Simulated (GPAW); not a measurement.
# NiO2 (R-3m) in GPAW: notebook, part 2 of 2

GPAW 26.7.0.

## Step 3: Dielectric tensor, PBE, collinear spin, ferromagnetic start

The input, run.py:

```python
import numpy as np
from ase import Atoms
from ase.dft.bandgap import bandgap
from ase.io import write
from gpaw import GPAW, PW
from gpaw.response.df import DielectricFunction

atoms = Atoms(['Ni', 'O', 'O'],
              cell=[[1.4021288975, 0.8095194964, 6.9742947559],
                    [-1.4021288975, 0.8095194964, 6.9742947559],
                    [0.0, -1.6190389928, 6.9742947559]],
              scaled_positions=[[0.0, 0.0, 0.0],
                                [0.378789, 0.378789, 0.378789],
                                [0.621211, 0.621211, 0.621211]],
              pbc=True)
atoms.set_initial_magnetic_moments([2.0, 0.0, 0.0])

calc = GPAW(mode=PW(600),
            xc='PBE',
            kpts={'size': (8, 8, 8), 'gamma': True},
            occupations={'name': 'fermi-dirac', 'width': 0.001},
            nbands=26,
            convergence={'density': 0.0001},
            maxiter=150,
            txt='gpaw.txt')
atoms.calc = calc
energy = atoms.get_potential_energy()
calc.write('gs.gpw')
write('result.traj', atoms)
print(f'Energy: {energy:.6f} eV')
print('Moments:', calc.get_magnetic_moments().round(3))
print('Fermi level:', round(calc.get_fermi_level(), 4), 'eV')
print(f'Gap: {bandgap(calc)[0]:.4f} eV, direct: {bandgap(calc, direct=True)[0]:.4f} eV')

for size in [(9, 9, 9), (12, 12, 12)]:
    name = 'x'.join(str(n) for n in size)
    dense = calc.fixed_density(kpts={'size': size, 'gamma': True},
                               nbands=50, convergence={'bands': 44, 'eigenstates': 1e-7},
                               update_fermi_level=True, txt=f'dense-{name}.txt')
    dense.write(f'{name}.gpw', mode='all')
    df = DielectricFunction(f'{name}.gpw', frequencies=np.array([0.0]), hilbert=False, eta=0.001,
                            ecut=80, nbands=44, intraband=False, txt=f'df-{name}.txt')
    for xc in ['RPA']:
        for direction in ['x', 'y', 'z', [0, 1, 1], [1, 0, 1], [1, 1, 0]]:
            e0, e = df.get_macroscopic_dielectric_constant(xc=xc, direction=direction)
            print(f'{name} {xc} {direction}: {e0:.4f} without, {e:.4f} with local fields')
```

Potentials or basis: GPAW PAW data sets (gpaw-data 1.2.1), pw.

Run with:

```
$ OMP_NUM_THREADS=1 python run.py
```

gpaw.txt:

```text
__  _  _
 | _ |_)|_||  |
 |__||  | ||/\| - 26.7.0

Input parameters:
  mode=PW(ecut=600.0),
  convergence={'density': 0.0001},
  kpts=MonkhorstPack(size=(8, 8, 8), gamma=True),
  maxiter=150,
  nbands=26,
  occupations=Occupations(name='fermi-dirac', width=0.001),
  xc=XC(name='PBE')

Diagonalizing LCAO Hamiltonian
Converting LCAO to pw mode

       O

       O

       Ni

Atoms  # Å, Bohr magnetons
|   | symbol |        x |         y |         z |    initial magnetic moments |
|---|--------|----------|-----------|-----------|-----------------------------|
| 0 |     Ni | 0.000000 |  0.000000 |  0.000000 | ( 0.0000,  0.0000,  2.0000) |
| 1 |      O | 0.000000 | -0.000000 |  7.925358 | ( 0.0000,  0.0000,  0.0000) |
| 2 |      O | 0.000000 | -0.000000 | 12.997526 | ( 0.0000,  0.0000,  0.0000) |

Unit cell  # Å
| periodic |         x |         y |        z |  lengths |    angles |
|----------|-----------|-----------|----------|----------|-----------|
|      yes |  1.402129 |  0.809519 | 6.974295 | 7.159754 | 22.586988 |
|      yes | -1.402129 |  0.809519 | 6.974295 | 7.159754 | 22.586988 |
|      yes |  0.000000 | -1.619039 | 6.974295 | 7.159754 | 22.586988 |

Number of symmetries: 12
Symmetry operations  # r_c * U_cc + t_c -> r_c
|    | kind |            matrix            |
|----|------|------------------------------|
|  0 |  E   |  1, 0, 0,  0, 1, 0,  0, 0, 1 |
|  1 |  σ   |  1, 0, 0,  0, 0, 1,  0, 1, 0 |
|  2 |  σ   |  0, 1, 0,  1, 0, 0,  0, 0, 1 |
|  3 |  C3  |  0, 1, 0,  0, 0, 1,  1, 0, 0 |
|  4 |  C3  |  0, 0, 1,  1, 0, 0,  0, 1, 0 |
|  5 |  σ   |  0, 0, 1,  0, 1, 0,  1, 0, 0 |
|  6 |  C2  |  0, 0,-1,  0,-1, 0, -1, 0, 0 |
|  7 |  S6  |  0, 0,-1, -1, 0, 0,  0,-1, 0 |
|  8 |  S6  |  0,-1, 0,  0, 0,-1, -1, 0, 0 |
|  9 |  C2  |  0,-1, 0, -1, 0, 0,  0, 0,-1 |
| 10 |  C2  | -1, 0, 0,  0, 0,-1,  0,-1, 0 |
| 11 |  i   | -1, 0, 0,  0,-1, 0,  0, 0,-1 |

BZ-sampling:
  Number of BZ points: 512
  Number of IBZ points: 65

  Monkhorst-Pack size: [8, 8, 8]
  Monkhorst-Pack shift: [0.0625, 0.0625, 0.0625]

K-points  # in reciprocal-cell coordinates
|     |                                coordinates |     weight |
|-----|--------------------------------------------|------------|
|   0 | (  0.00000000,   0.00000000,   0.00000000) | 0.00195312 |
|   1 | (  0.12500000,   0.00000000,  -0.12500000) | 0.01171875 |
|   2 | (  0.12500000,   0.00000000,   0.00000000) | 0.01171875 |
|   3 | (  0.12500000,   0.12500000,  -0.12500000) | 0.01171875 |
|   4 | (  0.12500000,   0.12500000,   0.00000000) | 0.01171875 |
|   5 | (  0.12500000,   0.12500000,   0.12500000) | 0.00390625 |
[... 93 lines left out ...]
  Good broyden scale: 1.0
  Trust region scale: 1.0
  Backstep threshold: 4.0
  History deletion threshold: 6.0
  Fourier metric: weight=20.0, sigma=0.015

occupation numbers:
  Fermi-Dirac:
    width: 0.0010  # eV

poisson solver:
  ecut: 4800.0  # eV

xc functional:
  name: PBE with 2 nearest neighbor stencil

convergence criteria:
- Maximum integral of absolute [dens]ity change: 0.0001 electrons / valence electron
- Maximum [total energy] change in last 3 cyles: 0.0005 eV / valence electron
- Maximum integral of absolute [eigenst]ate change: 4e-08 eV^2 / valence electron
maximum number of iterations: 150

SCF iterations
|iter     | |      energy | eigst |  dens |  magmom |
|---------|-|-------------|-------|-------|---------|
|iter:   1| |  -20.101385 | +0.18 |       |  +2.0005|
|iter:   2| |  -19.369998 | -1.83 | -0.80 |  +1.9099|
|iter:   3| |  -19.217616 | -1.88 | -0.87 |  +1.0666|
|iter:   4| |  -19.416360 | -2.39 | -1.20 |  +0.1975|
|iter:   5| |  -19.450961 | -3.34 | -1.72 |  -0.0439|
|iter:   6| |  -19.457594 | -4.19 | -2.17 |  -0.0491|
|iter:   7| |  -19.459391c| -4.45 | -2.38 |  -0.0110|
|iter:   8| |  -19.459562c| -5.00 | -2.68 |  -0.0004|
|iter:   9| |  -19.459589c| -5.94 | -3.43 |  +0.0011|
|iter:  10| |  -19.459590c| -7.18 | -3.80 |  +0.0003|
|iter:  11| |  -19.459590c| -8.15c| -4.41c|  +0.0001|

Converged in 11 steps
Energy contributions relative to reference atoms: (reference = -45449.703050)

Energy contributions:
  Kinetic:          17.214555
  Coulomb:         -17.498640
  Zero:              0.317044
  External:          0.000000
  Xc:              -19.492549
  Entropy:          -0.000000
  Spinorbit:         0.000000
  ----------------------------
  Free energy:     -19.459590
  Extrapolated:    -19.459590

dipole moment: (-0.000000, -0.000000, -44.001347)  # |e|*Ang

Total magnetic moment: (0.000000, 0.000000, 0.000052)

Local magnetic moments
|        x |        y |         z |
|----------|----------|-----------|
| 0.000000 | 0.000000 | -0.000012 |  # Ni   0
| 0.000000 | 0.000000 |  0.000009 |  # O    1
| 0.000000 | 0.000000 |  0.000009 |  # O    2

Fermi level: -0.522
Eigenvalues  # (at kpt = [0.000, 0.000, 0.000])
| band index |      eig [eV] | occ [0-1] |      eig [eV] | occ [0-1] |
|------------|---------------|-----------|---------------|-----------|
|          0 |       -65.265 |     1.000 |       -65.265 |     1.000 |
|        ... |               |           |               |           |
|          6 |        -6.018 |     1.000 |        -6.018 |     1.000 |
|          7 |        -6.018 |     1.000 |        -6.018 |     1.000 |
|          8 |        -2.730 |     1.000 |        -2.729 |     1.000 |
|          9 |        -2.728 |     1.000 |        -2.727 |     1.000 |
|         10 |        -2.004 |     1.000 |        -2.004 |     1.000 |
|         11 |        -1.701 |     1.000 |        -1.701 |     1.000 |
[... 8 lines left out ...]
|         20 |        18.903 |     0.000 |        18.903 |     0.000 |
|         21 |        19.013 |     0.000 |        19.013 |     0.000 |
|        ... |               |           |               |           |
|         25 |        24.079 |     0.000 |        24.079 |     0.000 |

Gap: 1.334 eV
Transition (v -> c):
  (s=0, k=63, n=13, [0.50, 0.50, 0.38]) -> (s=1, k=41, n=14, [0.38, 0.38, 0.12])
Direct/indirect transitions are different
Direct gap: 1.546 eV
Transition at: (s=0->1, k=41, n=13, [0.38, 0.38, 0.12])
# Writing to gs.gpw (mode='')
```

stdout:

```text
<dir> UserWarning: The angles between your unit-cell vectors are 22.6, 22.6 and 22.6 degrees.  Results may be wrong!  Please Niggli-reduce your unit-cell so that the angles are closer to 90 degrees:

  from ase.build import niggli_reduce
  niggli_reduce(atoms)

  warnings.warn(
Energy: -19.459590 eV
Moments: [-0.  0.  0.]
Fermi level: -0.5217 eV
Gap: 1.3336 eV, direct: 1.5459 eV
9x9x9 RPA x: 9.0658 without, 8.4799 with local fields
9x9x9 RPA y: 9.0658 without, 8.4799 with local fields
9x9x9 RPA z: 4.5950 without, 1.7469 with local fields
9x9x9 RPA [0, 1, 1]: 6.8304 without, 5.1134 with local fields
9x9x9 RPA [1, 0, 1]: 6.8304 without, 5.1134 with local fields
9x9x9 RPA [1, 1, 0]: 9.0658 without, 8.4799 with local fields
12x12x12 RPA x: 9.0282 without, 8.4434 with local fields
12x12x12 RPA y: 9.0282 without, 8.4434 with local fields
12x12x12 RPA z: 4.5955 without, 1.7471 with local fields
12x12x12 RPA [0, 1, 1]: 6.8118 without, 5.0953 with local fields
12x12x12 RPA [1, 0, 1]: 6.8118 without, 5.0953 with local fields
12x12x12 RPA [1, 1, 0]: 9.0282 without, 8.4434 with local fields
```

df-9x9x9.txt:

```text
FrequencyGridDescriptor(from 0.000 to 0.000 eV, 1 points)
FrequencyGridDescriptor(from 0.000 to 0.000 eV, 1 points)

Calculating chi0 body with:
    Ground state adapter containing:
    Number of spins: 2
    Number of kpoints: 729
    Number of irreducible kpoints: 85
    Number of completely occupied states: 14
    Number of partially occupied states: 14

    Linear response parametrization:
    q_c: [0.0, 0.0, 0.0]
    Number of frequency points: 1
    Planewave cutoff: 80.0
    Number of bands: 44
    Number of planewaves: 77
    Broadening (eta): 0.001

Integrating chi0 body.

Symmetries of q_c:
    Direct symmetries (Uq -> q): 12
    Indirect symmetries (TUq -> q): 0
In total 12 allowed symmetries.

Integral kind: response function

Calculating chi0 optical extensions with:
    Ground state adapter containing:
    Number of spins: 2
    Number of kpoints: 729
    Number of irreducible kpoints: 85
    Number of completely occupied states: 14
    Number of partially occupied states: 14

    Linear response parametrization:
    Number of frequency points: 1
    Planewave cutoff: 80.0
    Number of bands: 44
    Number of planewaves: 77
    Broadening (eta): 0.001
Integrating chi0 head and wings.

Symmetries of q_c:
    Direct symmetries (Uq -> q): 12
    Indirect symmetries (TUq -> q): 0
In total 12 allowed symmetries.

Integral kind: response function wings

Finished calculating chi0
```

Results:

| Item | Value |
| --- | --- |
| Free energy | -19.4596 eV |
| Band gap on the k mesh | 1.33 eV, indirect (least direct gap 1.55 eV) |
| Net moment | 0.00 μB per cell |
| Electronic dielectric tensor (diagonal) | 8.44, 8.44, 1.75 |

Electronic dielectric tensor:
```
8.44 0.00 0.00
0.00 8.44 0.00
0.00 0.00 1.75
```

Caveat: the starting moments collapsed, and a magnetic state may lie lower; the long-wavelength limit can be off by several per cent where d states take part; the program warned that so skewed a cell can give wrong results. PBE gaps usually lie below the measured ones, often by a third to a half.
